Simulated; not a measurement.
# BaO: properties at the relaxed cell, part 2 of 2

This session takes BaO and sets out to repeat the electronic structure at other levels of theory.

DFT PBE, scalar-relativistic, plane waves, PAW. Earlier steps stand in the parts before. Steps at another level of theory say so in their titles or inputs.

### 4 Level of theory: PBE0

The input, input.yaml:

```yaml
crystal:
  lattice:
    - [3.8129156129, 0.0, 0.0]
    - [-1.9064578065, 3.3020817833, 0.0]
    - [0.0, 0.0, 6.6433548311]
  atoms:
    - { symbol: Ba, position: [0.3333333333, 0.6666666667, 0.25] }
    - { symbol: Ba, position: [0.6666666667, 0.3333333333, 0.75] }
    - { symbol: O, position: [0.0, 0.0, 0.5] }
    - { symbol: O, position: [0.0, 0.0, 0.0] }
basis:
  ecutwfc: 420
kpoints:
  mp_grid: { grid: [6, 6, 4] }
  band_path:
    path:
      - [[0.0, 0.0, 0.0], [0.5, 0.0, 0.0], [0.33333333, 0.33333333, 0.0], [0.0, 0.0, 0.0], [0.0, 0.0, 0.5], [0.5, 0.0, 0.5], [0.33333333, 0.33333333, 0.5], [0.0, 0.0, 0.5]]
      - [[0.5, 0.0, 0.5], [0.5, 0.0, 0.0]]
      - [[0.33333333, 0.33333333, 0.5], [0.33333333, 0.33333333, 0.0]]
    npoints: 4
hamiltonian:
  xc: pbe0
scf:
  occupations: { method: gaussian, width: 0.02 }
output:
  forces: true
  stress: true
  eigenvalues: true
  populations: true
  dos: { projected: true, de: 0.02 }
  bader: false
  write_density: true
  write_potential: true
  elf: true
  volumetric_format: npy
```

Launch:

```sh
$ dft run input.yaml --threads 2 --pin off --max-ram 5120MiB --backend cpu --events-out ev --progress --plain --runs-dir out
```

What it wrote:

```text
Warning: output.stress: scf.convergence.dr2_threshold = 1e-7 eV (the SCF's general default) is looser than the 4e-10 eV advised for a printed stress (1e-10 eV for each atom of the cell: 4). What an SCF threshold leaves in a stress goes as its square root, and in the free energy as the threshold itself, and one threshold admits the most on a small cell: of the crystals measured, under no hybrid functional and no lock of the moments, on runs that ended without the residual-converged pass, on stresses that held no estimate of that error, the worst erred by over 100 MPa in a component at 1e-7 eV an atom and by under 5 at 1e-10. Set scf.convergence.dr2_threshold to 4e-10 eV or tighter. The threshold is an SCF's pass mark: one that does not reach it within its budget of iterations ends unconverged, or closes short of it on a stop that the run arms, and scf.convergence.dr2_threshold's page says what that costs each kind of run
Warning: output.stress: scf.exx.energy_threshold = 1e-6 eV is looser than the 4e-8 eV advised for a stress under a hybrid functional (1e-8 eV for each atom of the cell: 4). Every SCF of the exchange loop can meet its threshold on dr2 while the loop round them stops early: no threshold on dr2 bounds what that leaves in the stress. Set scf.exx.energy_threshold to 4e-8 eV or tighter. The threshold is the loop's pass mark: a loop that does not reach it within its budget of cycles ends unconverged, and scf.exx.energy_threshold's page has the law
Warning: RAYON_NUM_THREADS=2 ignored (pool sized by the plan → 2); use --threads N
Engine: dft, aarch64-unknown-linux-gnu
Pseudopotentials: kind: paw
Pseudopotential: Ba, paw, valence charge 10, recommended cutoff 420 eV (normal), Ba.paw
Pseudopotential: O, paw, valence charge 6, recommended cutoff 420 eV (normal), O.paw
Functional definition: PBE0
  parameter a = 0.25
  parameter kappa = 0.804
  parameter beta = 0.06672455060314922
  exchange = (1 - a)*pbe_x(kappa = kappa, mu = beta*pi^2/3) + a*exact_x
  correlation = pbe_c(beta = beta)
Crystal: 4 atoms, lattice volume = 83.644 Å³
Basis set: ecut = 420 eV, 1631 PW (Γ), exchange–correlation on 54×54×90 points (8 copies of the dense FFT grid, shifted against one another)
Bands: 20, of which v1, the nominal top of the filled ones, is band 16 counted from 1 (15 counted from 0)
Symmetry: 24 space group operations
Space group: P63/mmc (ITA 194), of the structure as read, at distance tolerance 4.4e-5 Å
k-points: 21 of 144
Non-local potential: Ba, projectors of the file, l = 0: 3, l = 1: 2, l = 2: 2, l = 3: 2
Non-local potential: O, projectors of the file, l = 0: 2, l = 1: 2, l = 2: 1
PAW form: soft (Blöchl's): semilocal exchange-correlation on the pseudo side does not see the compensation charge
PAW frozen core: Ba, regenerated for the run's functional, and the local potential with it (the file was generated under x = pbe(κ = 0.804, μ = 0.2195149727645171), c = pbe(β = 0.06672455060314922))
PAW frozen core: O, regenerated for the run's functional, and the local potential with it (the file was generated under x = pbe(κ = 0.804, μ = 0.2195149727645171), c = pbe(β = 0.06672455060314922))
PAW one-centre angular grid: Ba, 194 points (default); XC on 64 Gauss nodes
PAW one-centre angular grid: O, 110 points (default); XC on 64 Gauss nodes
Initial density: superposition of atomic densities (neutral atoms: chi_scale 0, normalization atom), corrected by the library's trained network
Initial wavefunctions: pseudopotential atomic-orbital guess
Functional: x = pbe(κ = 0.804, μ = 0.2195149727645171), c = pbe(β = 0.06672455060314922), warm-up for x = 0.75 pbe(κ = 0.804, μ = 0.2195149727645171) + 0.25 exact, c = pbe(β = 0.06672455060314922)
SCF iter   1: F=—  HF=-13038.998863 eV  |F-HF|=—  |Δ(HF+E_count)|=         —  Δρ=2.93e-3  dr2=4.81e-3  ethr=1.77e-3  ⟨swp⟩=15.3  Hψ=2641  notcnv=0
preconditioner: auto → none  [insulator: Δε(μ)=2.521 eV  Ē_g=11.983 eV  σ=0.020 eV  W_gap=1.00  n_scr=22 (ndim 8)  ℏωp=21.5 eV  f_vac=0.000  D(μ)=0.00/eV (n_scr^D=0)]
SCF iter   2: F=—  HF=-13039.002992 eV  |F-HF|=—  |Δ(HF+E_count)|=   4.13e-3  Δρ=1.43e-3  dr2=1.09e-3  ethr=1.50e-5  ⟨swp⟩=6.7  Hψ=1690  notcnv=0  defer=8
iter 3 solved again at ethr=2.69e-7 eV; its pass at ethr=3.40e-6 eV (dr2=8.60e-5 eV) is discarded
SCF iter   3: F=-13039.003118 eV  HF=-13039.003014 eV  |F-HF|=1.04e-4  |Δ(HF+E_count)|=   2.21e-5  Δρ=5.48e-4  dr2=7.83e-5  ethr=2.69e-7  ⟨swp⟩=4.5  Hψ=2045  notcnv=0  defer=4
eigensolver tolerance schedule: the retry pair's looser diagonalisation over-reported the residual by 0.10 of it (diagonalisation noise at 0.11 of the residual, at the tolerance the schedule requests for it); recorded, not acted on — ethr = c·dr2/N_el stays at c = 1.0e-1
SCF 1 stopped early in 3 iterations: F = -13039.003118 eV  dr2 = 7.83e-5
Initial density: handed on by an earlier stage of this run
Initial wavefunctions: those handed on with the density
Functional: x = 0.75 pbe(κ = 0.804, μ = 0.2195149727645171) + 0.25 exact, c = pbe(β = 0.06672455060314922)
Frozen-core exchange: fock
SCF iter   1: F=—  HF=-13046.250184 eV  |F-HF|=—  |Δ(HF+E_count)|=         —  Δρ=7.95e-3  dr2=1.04e-1  ethr=2.45e-6  ⟨swp⟩=10.2  Hψ=2554  notcnv=0
preconditioner: auto → none  [insulator: Δε(μ)=4.739 eV  Ē_g=14.658 eV  σ=0.020 eV  W_gap=1.00  n_scr=22 (ndim 8)  ℏωp=21.5 eV  f_vac=0.000  D(μ)=0.00/eV (n_scr^D=0)]
SCF iter   2: F=—  HF=-13046.230636 eV  |F-HF|=—  |Δ(HF+E_count)|=   1.95e-2  Δρ=9.00e-3  dr2=5.14e-2  ethr=2.45e-6  ⟨swp⟩=7.9  Hψ=2206  notcnv=0  defer=9
SCF iter   3: F=—  HF=-13046.219537 eV  |F-HF|=—  |Δ(HF+E_count)|=   1.11e-2  Δρ=1.92e-3  dr2=5.02e-3  ethr=2.45e-6  ⟨swp⟩=6.0  Hψ=1679  notcnv=0
SCF iter   4: F=—  HF=-13046.236610 eV  |F-HF|=—  |Δ(HF+E_count)|=   1.71e-2  Δρ=1.36e-3  dr2=2.78e-3  ethr=2.45e-6  ⟨swp⟩=5.0  Hψ=1534  notcnv=0
SCF iter   5: F=—  HF=-13046.235855 eV  |F-HF|=—  |Δ(HF+E_count)|=   7.55e-4  Δρ=1.74e-4  dr2=6.52e-5  ethr=2.45e-6  ⟨swp⟩=4.0  Hψ=1104  notcnv=0
SCF iter   6: F=-13046.236159 eV  HF=-13046.236170 eV  |F-HF|=1.06e-5  |Δ(HF+E_count)|=   3.15e-4  Δρ=1.36e-4  dr2=1.85e-5  ethr=8.71e-8  ⟨swp⟩=5.0  Hψ=1441  notcnv=0
SCF 2 stopped early in 6 iterations: F = -13046.236159 eV  dr2 = 1.85e-5
hybrid outer 1: dexx = +2.038e-2 eV, tail = 6.27e-5 eV
Frozen-core exchange: fock
SCF iter   1: F=—  HF=-13046.236095 eV  |F-HF|=—  |Δ(HF+E_count)|=         —  Δρ=3.39e-5  dr2=5.10e-7  ethr=9.80e-7  ⟨swp⟩=4.8  Hψ=986  notcnv=0
preconditioner: auto → none  [insulator: Δε(μ)=4.519 eV  Ē_g=14.590 eV  σ=0.020 eV  W_gap=1.00  n_scr=22 (ndim 8)  ℏωp=21.5 eV  f_vac=0.005  D(μ)=0.00/eV (n_scr^D=0)]
SCF iter   2: F=—  HF=-13046.236098 eV  |F-HF|=—  |Δ(HF+E_count)|=   2.76e-6  Δρ=2.72e-5  dr2=7.69e-7  ethr=1.34e-9  ⟨swp⟩=5.6  Hψ=1778  notcnv=0
SCF iter   3: F=—  HF=-13046.236098 eV  |F-HF|=—  |Δ(HF+E_count)|=   1.01e-7  Δρ=1.72e-5  dr2=4.16e-7  ethr=1.34e-9  ⟨swp⟩=4.9  Hψ=1113  notcnv=0
SCF iter   4: F=—  HF=-13046.236098 eV  |F-HF|=—  |Δ(HF+E_count)|=   7.67e-8  Δρ=7.62e-6  dr2=1.66e-7  ethr=1.04e-9  ⟨swp⟩=2.9  Hψ=804  notcnv=0
SCF iter   5: F=—  HF=-13046.236097 eV  |F-HF|=—  |Δ(HF+E_count)|=   7.97e-7  Δρ=2.57e-5  dr2=5.53e-7  ethr=2.03e-10  ⟨swp⟩=6.0  Hψ=1594  notcnv=0
SCF iter   6: F=—  HF=-13046.236097 eV  |F-HF|=—  |Δ(HF+E_count)|=   1.40e-7  Δρ=4.64e-6  dr2=6.48e-8  ethr=2.03e-10  ⟨swp⟩=5.0  Hψ=1163  notcnv=0
SCF iter   7: F=—  HF=-13046.236097 eV  |F-HF|=—  |Δ(HF+E_count)|=   1.07e-7  Δρ=7.30e-6  dr2=4.63e-8  ethr=5.76e-11  ⟨swp⟩=5.2  Hψ=1130  notcnv=0  defer=6
SCF iter   8: F=-13046.236097 eV  HF=-13046.236097 eV  |F-HF|=6.37e-9  |Δ(HF+E_count)|=   1.51e-8  Δρ=2.71e-6  dr2=7.00e-9  ethr=5.76e-11  ⟨swp⟩=3.7  Hψ=971  notcnv=0  defer=15
SCF 3 converged in 8 iterations: F = -13046.236097 eV  dr2 = 7.00e-9
  Residual-converged pass: ⟨swp⟩=4.0  Hψ=1139  notcnv=0  max |occ|·‖R‖ = 2.4e-6 eV (tolerance 2.4e-6 eV)  dr2=6.04e-9  dr2_onsite=2.43e-10  max |Δocc| = 0.0e0
hybrid outer 2: dexx = +1.380e-6 eV, tail = 3.19e-8 eV, Δε = 3.96e-3 eV (about 1.55e-4 eV left of the loop's levels)
NSCF: frozen V_eff on 39 k-points
```

It took 9.4 min on 2 threads of Arm Neoverse V1, shared host.

It was stopped at the time limit.

### 5 Level of theory: PBE0

The input, input.yaml:

```yaml
crystal:
  lattice:
    - [3.8129156129, 0.0, 0.0]
    - [-1.9064578065, 3.3020817833, 0.0]
    - [0.0, 0.0, 6.6433548311]
  atoms:
    - { symbol: Ba, position: [0.3333333333, 0.6666666667, 0.25] }
    - { symbol: Ba, position: [0.6666666667, 0.3333333333, 0.75] }
    - { symbol: O, position: [0.0, 0.0, 0.5] }
    - { symbol: O, position: [0.0, 0.0, 0.0] }
basis:
  ecutwfc: 420
kpoints:
  mp_grid: { grid: [6, 6, 4] }
hamiltonian:
  xc: pbe0
scf:
  occupations: { method: gaussian, width: 0.02 }
output:
  forces: true
  stress: true
  eigenvalues: true
  populations: true
  dos: { projected: true, de: 0.02 }
  bader: false
```

Launch:

```sh
$ dft run input.yaml --threads 2 --pin off --max-ram 5120MiB --backend cpu --events-out ev --progress --plain --runs-dir out
```

What it wrote (excerpt; [...] marks lines left out):

```text
Warning: output.stress: scf.convergence.dr2_threshold = 1e-7 eV (the SCF's general default) is looser than the 4e-10 eV advised for a printed stress (1e-10 eV for each atom of the cell: 4). What an SCF threshold leaves in a stress goes as its square root, and in the free energy as the [...]
Warning: output.stress: scf.exx.energy_threshold = 1e-6 eV is looser than the 4e-8 eV advised for a stress under a hybrid functional (1e-8 eV for each atom of the cell: 4). Every SCF of the exchange loop can meet its threshold on dr2 while the loop round them stops early: no threshold on [...]
Warning: RAYON_NUM_THREADS=2 ignored (pool sized by the plan → 2); use --threads N
[...]
Pseudopotentials: kind: paw
Pseudopotential: Ba, paw, valence charge 10, recommended cutoff 420 eV (normal), Ba.paw
Pseudopotential: O, paw, valence charge 6, recommended cutoff 420 eV (normal), O.paw
Functional definition: PBE0
[...]
Crystal: 4 atoms, lattice volume = 83.644 Å³
Basis set: ecut = 420 eV, 1631 PW (Γ), exchange–correlation on 54×54×90 points (8 copies of the dense FFT grid, shifted against one another)
[...]
Stability not checked: this state was not tested for a lower state beside it, because the functional holds exact exchange (a hybrid, or Hartree-Fock), whose exchange loop this test does not read (fock_operator; see scf.lower_state_search)
Free energy (F): -13046.236099 eV
Frozen-core exchange: fock
[...]
E sigma→0 (E₀):  -13046.236099 eV
Fermi energy:    9.748949 eV
[...]
--- Forces (eV/Å), atoms counted from 1 ---
  atom   1  Ba    -0.00000000    -0.00000000    -0.00000000
  atom   2  Ba     0.00000000     0.00000000     0.00000000
  atom   3  O     -0.00000000    -0.00000000     0.00000000
  atom   4  O     -0.00000000    -0.00000000    -0.00000000
[...]
--- Stress (GPa, compression-positive) ---
       -1.640935       0.000000      -0.000000
        0.000000      -1.640935      -0.000000
       -0.000000      -0.000000      -1.704172
  P = ⅓ Tr σ = -1.6620 GPa (-16.620 kbar)
--- Band table (eV; the first three rows and the last of 21) ---
  k-point 0: bands = ["-19.9361", "-19.6812", "-9.8195", "-9.1014", "-3.3757", "-3.3395", "-3.3207", "-3.3207", "-3.2450", "-3.2450", "5.2727", "6.4594", "6.4594", "6.5145", "6.5145", "7.4892", "12.7088", "13.4268", "13.8204", "14.9093"]
[...]
--- Löwdin populations: 4 sites ---
  site symbol       q [e]
     0     Ba      8.2625
     1     Ba      8.2625
     2      O      7.3833
     3      O      7.3833
  spilling = 0.022136 (of n_electrons = 32.000000)
```

It took 47 s on 2 threads of Arm Neoverse V1, shared host; peak memory 1.9 GiB.

Per atom:

```csv
atom,Löwdin electrons
Ba1,8.26
Ba2,8.26
O3,7.38
O4,7.38
```

The Löwdin counts miss 0.71 of the 32 electrons, which the atomic orbitals do not span, so they are no charges.

### 6 Comparison of the levels of theory

```csv
level,gap (eV),gap less that of HSE06 (eV),pressure (GPa),CPU time,against the first
HSE06,3.79,+0.00,-1.7,89 s,× 1
PBE0,4.52,+0.73,-1.7,88 s,× 0.99
```



### 7 What came out

This closing draws on all 2 parts.

| quantity | value |
| --- | --- |
| gap (HSE06) | 3.79 eV |
| gap (PBE0) | 4.52 eV |

The gap runs from 3.79 eV with HSE06 to 4.52 eV with PBE0. At this fixed cell PBE0 gives -1.7 GPa, so it would relax to a smaller volume.
